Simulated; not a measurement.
A 2-atom cell of CaS started from a crystallographic database, relaxed with r2SCAN, was run in a PAW code under altered settings. All numbers are computed, without spin polarisation but where a row says otherwise.

```xyz
2
Lattice="0.0000 2.8479 2.8479 2.8479 0.0000 2.8479 2.8479 2.8479 0.0000" Properties=species:S:1:pos:R:3 pbc="T T T"
Ca    0.0000    0.0000    0.0000
S     2.8479    2.8479    2.8479
```

The base run's other keys:
```yaml
kpoints:
  mp_grid: { grid: [4, 4, 4] }
hamiltonian:
  xc: hse06
scf:
  occupations: { method: fixed }
  n_extra_bands: 4
```

It takes 12 iterations with 893 plane waves at 420 eV and 8 k points, and leaves a mean stress of +0.16 GPa. The gap over this mesh is 3.411 eV. It ran on 4 threads of Arm Neoverse N1, with other jobs on the host.

Outcomes, with energy and stress as changes against the base:

| setting | outcome | ΔF (meV/atom) | Δ mean stress (GPa) | gap on the mesh (eV) | iterations | wall time |
| --- | --- | --- | --- | --- | --- | --- |
| PBE hybrid, exx coeff 0.75, omega 0.3 1/Å | converged | – | -0.8 | 4.970 | 17 | 6.5 s |
| PBE hybrid, exx coeff 0.5, omega 0.3 1/Å | converged | – | -0.3 | 4.078 | 15 | 6 s |
| PBE hybrid, exx coeff 0.1, omega 0.3 1/Å | converged | – | +0.3 | 2.690 | 9 | 5.1 s |
| PBE hybrid, exx coeff 0.3, omega 0.5 1/Å | converged | – | +0.1 | 3.003 | 12 | 5.4 s |
| PBE hybrid, exx coeff 1.5, omega 0.2078 1/Å | refused | – | – | – | – | 0.04 s |

A dash marks a value that wasn't obtained or can't be compared. Stress is positive in compression. The base took 5.3 s.

- PBE hybrid, exx coeff 0.75, omega 0.3 1/Å. That is 75 % exact exchange, screened with ω = 0.3 1/Å, against HSE06's 25 % screened at 0.208 1/Å. The mean stress moves by -0.8 GPa and the gap on the mesh by +1.559 eV (to 4.970). Totals of different functionals aren't comparable.
- PBE hybrid, exx coeff 0.5, omega 0.3 1/Å. That is 50 % exact exchange, screened with ω = 0.3 1/Å, against HSE06's 25 % screened at 0.208 1/Å. The mean stress moves by -0.3 GPa and the gap on the mesh by +0.666 eV (to 4.078). Totals of different functionals aren't comparable.
- PBE hybrid, exx coeff 0.1, omega 0.3 1/Å. That is 10 % exact exchange, screened with ω = 0.3 1/Å, against HSE06's 25 % screened at 0.208 1/Å. The mean stress moves by +0.3 GPa and the gap on the mesh by -0.722 eV (to 2.690). Totals of different functionals aren't comparable.
- PBE hybrid, exx coeff 0.3, omega 0.5 1/Å. That is 30 % exact exchange, screened with ω = 0.5 1/Å, against HSE06's 25 % screened at 0.208 1/Å. The mean stress moves by +0.1 GPa and the gap on the mesh by -0.409 eV (to 3.003). Totals of different functionals aren't comparable.
- PBE hybrid, exx coeff 1.5, omega 0.2078 1/Å. The input is refused before any iteration. Error: invalid value for `hamiltonian.xc.exx.coeff`: must be finite and in (0, 1]; got 1.5

The program warns that its thresholds are loose for a hybrid's stress.

The meshes of the hybrids are coarse, so their gaps aren't converged to the digits shown.
